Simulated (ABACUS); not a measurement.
## Mo2C: equation of state with PBE

Crystal: Mo2C.

```
CELL_PARAMETERS angstrom
3.05605 0.00000 0.00000
-1.52802 2.64662 0.00000
0.00000 0.00000 4.63896
ATOMIC_POSITIONS crystal
Mo 0.66667 0.33333 0.75023
Mo 0.33333 0.66667 0.24977
C 0.00000 0.00000 0.50000
```

The cell comes from a database or a generator and needn't be the stable form of this composition.

| Property | Result |
| --- | --- |
| Program | ABACUS 3.10.1 |
| Task | equation of state |
| Functional | PBE |
| Potentials or basis | PseudoDojo NC SR 0.4.1 PBE standard |
| Cutoff | 1116 eV |
| Density cutoff | 4463 eV |
| Basis | plane waves |
| k mesh | 10 × 10 × 6 |
| Occupations | fermi-dirac, width 0.05 eV |
| Spin | no spin polarisation |

The equilibrium volume is 12.61 Å³/atom. The bulk modulus at fixed shape and positions is 297 GPa and the pressure derivative of the bulk modulus is 4.3.

Energy against volume, from the lowest point:
| volume (Å³/atom) | energy (meV/atom) |
| --- | --- |
| 11.757 | 59.68 |
| 12.007 | 28.29 |
| 12.257 | 8.79 |
| 12.507 | 0.00 |
| 12.757 | 0.83 |
| 13.007 | 10.33 |
| 13.257 | 27.61 |

All runs of the series together: 2.6 min on 4 threads of Intel(R) Xeon(R) Platinum 8375C CPU @ 2.90GHz (Ice Lake), on a shared host.

Caveat: the cell was scaled at fixed shape and fractional positions, which overstates the stiffness of a crystal with free parameters, most of all of layers and chains.
